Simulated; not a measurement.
**BaBrF (P4/nmm), symmetry broken, then relaxed**

Computed with DFT PBEsol, scalar-relativistic, plane waves, PAW. Settings: plane waves to 420 eV, k-mesh 6×6×4 (Γ-centred), Gaussian smearing 0.05 eV. No spin polarisation. Energies are free energies at this smearing, counted from the undisturbed cell; pressure is positive in compression.

The starting cell (relaxed at this level; it needn't be the usual structure):

```yaml
crystal:
  lattice:
    - [4.45747, 0.00000, 0.00000]
    - [0.00000, 4.45747, 0.00000]
    - [0.00000, 0.00000, 7.38854]
  atoms:
    - { symbol: Ba, position: [0.50000, 0.00000, 0.19188] }
    - { symbol: Ba, position: [0.00000, 0.50000, 0.80812] }
    - { symbol: Br, position: [0.50000, 0.00000, 0.64819] }
    - { symbol: Br, position: [0.00000, 0.50000, 0.35181] }
    - { symbol: F, position: [0.00000, 0.00000, 0.00000] }
    - { symbol: F, position: [0.50000, 0.50000, 0.00000] }
```

The atoms are displaced (Å, in the unstrained cell):

| atom | ux | uy | uz |
| --- | --- | --- | --- |
| Ba1 | 0.060 | -0.156 | 0.109 |
| Ba2 | 0.060 | -0.156 | 0.109 |
| Br3 | -0.301 | 0.782 | -0.545 |
| Br4 | 0.060 | -0.156 | 0.109 |
| F5 | 0.060 | -0.156 | 0.109 |
| F6 | 0.060 | -0.156 | 0.109 |

Cell and atoms are then relaxed.

Q: Does the relaxation return to the undisturbed structure?

A: Yes (up to a choice of domain or origin): same space group and volume, and an energy 0.0 meV/atom from it. The disturbance itself cost 287.2 meV/atom. The final space group reads P4/nmm (tolerance 0.05 Å) and the volume changes by -0.01 %.

Final structure:

```xyz
6
Lattice="4.4580 0.0003 -0.0009 0.0003 4.4582 0.0007 -0.0015 0.0012 7.3853" Properties=species:S:1:pos:R:3 pbc="T T T"
Ba    2.2299    4.4578    1.4176
Ba    4.4562    2.2309    5.9677
Br    2.2269    0.0024    4.7865
Br    0.0006    2.2289    2.5984
F     0.0006    4.4580    0.0007
F     2.2290    2.2289   -0.0001
```

The relaxation, step by step (energy from the first step; small jumps at an unchanged geometry come where the plane waves are selected anew for the new cell):

```
step  ΔE (meV/atom) largest force component (eV/Å) pressure (GPa)
   1            0.0                           2.654            4.89
   2         -147.5                           1.280            1.77
   3         -207.6                           0.847            0.48
   4         -247.3                           0.640            0.01
   5         -274.8                           0.427            0.17
   6         -286.9                           0.061            0.02
   7         -287.2                           0.003            0.00
   8         -287.2                           0.003            0.00
```

Frames along the relaxation (Å, eV/Å):

```xyz
6
Lattice="4.457 0.000 0.000 0.000 4.457 0.000 0.000 0.000 7.389" Properties=species:S:1:pos:R:3:forces:R:3 pbc="T T T" step=1
Ba    2.289   -0.156    1.527    0.137   -0.289   -0.765
Ba    0.060    2.072    6.080   -0.677    0.481    0.569
Br    1.928    0.782    4.244    2.053   -1.774    2.654
Br    0.060    2.072    2.708   -1.442    1.491   -1.596
F     0.060   -0.156    0.109    0.012    0.088   -0.469
F     2.289    2.072    0.109   -0.083    0.004   -0.393
6
Lattice="4.500 -0.020 -0.003 -0.020 4.472 0.003 -0.006 0.005 7.464" Properties=species:S:1:pos:R:3:forces:R:3 pbc="T T T" step=2
Ba    2.315   -0.177    1.500   -0.057    0.043   -0.136
Ba    0.008    2.112    6.175   -0.266    0.270    0.074
Br    2.036    0.684    4.428    0.779   -1.074    1.280
Br   -0.005    2.149    2.667   -0.330    0.598   -0.652
F     0.062   -0.148    0.077   -0.033    0.112   -0.325
F     2.292    2.069    0.081   -0.094    0.051   -0.241
6
Lattice="4.507 -0.028 -0.017 -0.028 4.465 0.015 -0.028 0.025 7.492" Properties=species:S:1:pos:R:3:forces:R:3 pbc="T T T" step=3
Ba    2.306   -0.155    1.506   -0.067    0.118   -0.228
Ba   -0.035    2.163    6.182   -0.107    0.234   -0.047
Br    2.079    0.550    4.565    0.412   -0.847    0.743
Br   -0.010    2.182    2.657   -0.132    0.298   -0.325
F     0.046   -0.120    0.026   -0.040    0.111   -0.086
F     2.276    2.086    0.046   -0.067    0.086   -0.057
6
Lattice="4.493 -0.028 -0.022 -0.028 4.451 0.023 -0.036 0.037 7.489" Properties=species:S:1:pos:R:3:forces:R:3 pbc="T T T" step=4
Ba    2.283   -0.118    1.472   -0.049    0.129   -0.071
Ba   -0.052    2.210    6.157   -0.016    0.174   -0.177
Br    2.115    0.392    4.663    0.206   -0.640    0.456
Br   -0.009    2.202    2.639   -0.054    0.123   -0.117
F     0.032   -0.087    0.012   -0.040    0.110   -0.034
F     2.257    2.111    0.037   -0.048    0.105   -0.057
6
Lattice="4.450 -0.011 -0.017 -0.011 4.445 0.022 -0.029 0.036 7.425" Properties=species:S:1:pos:R:3:forces:R:3 pbc="T T T" step=5
Ba    2.245   -0.064    1.453   -0.031    0.082   -0.120
Ba   -0.037    2.245    6.040   -0.015    0.127   -0.055
Br    2.141    0.223    4.711    0.128   -0.427    0.261
Br    0.001    2.205    2.627   -0.030    0.067   -0.030
F     0.015   -0.047    0.003   -0.018    0.072   -0.012
F     2.234    2.161    0.023   -0.034    0.079   -0.045
6
Lattice="4.454 0.003 -0.006 0.003 4.457 0.007 -0.010 0.011 7.387" Properties=species:S:1:pos:R:3:forces:R:3 pbc="T T T" step=6
Ba    2.233   -0.009    1.420   -0.008    0.015   -0.020
Ba   -0.013    2.245    5.973    0.000    0.001    0.007
Br    2.203    0.038    4.772    0.034   -0.061    0.039
Br    0.008    2.220    2.605   -0.018    0.021   -0.005
F     0.004   -0.004    0.002   -0.007    0.007   -0.010
F     2.229    2.222    0.003   -0.002    0.017   -0.011
6
Lattice="4.458 0.000 -0.001 0.000 4.458 0.001 -0.001 0.001 7.385" Properties=species:S:1:pos:R:3:forces:R:3 pbc="T T T" step=7
Ba    2.230    0.000    1.417   -0.001    0.001   -0.002
Ba   -0.002    2.231    5.969    0.001    0.000    0.001
Br    2.227    0.002    4.786    0.002   -0.003    0.001
Br    0.001    2.229    2.598   -0.001    0.001    0.000
F     0.000    0.000    0.000   -0.001    0.001    0.000
F     2.229    2.229    0.000    0.000    0.001    0.000
6
Lattice="4.458 0.000 -0.001 0.000 4.458 0.001 -0.001 0.001 7.385" Properties=species:S:1:pos:R:3:forces:R:3 pbc="T T T" step=8
Ba    2.230    0.000    1.417   -0.001    0.001   -0.002
Ba   -0.002    2.231    5.969    0.001    0.000    0.001
Br    2.227    0.002    4.786    0.002   -0.003    0.001
Br    0.001    2.229    2.598   -0.001    0.001    0.000
F     0.000    0.000    0.000   -0.001    0.001    0.000
F     2.229    2.229    0.000    0.000    0.001    0.000
```

Cost: 3 runs of about 9.7 core-minutes in all, on Intel Xeon Processor @ 2.50GHz (Skylake/Cascade Lake) (shared hosts).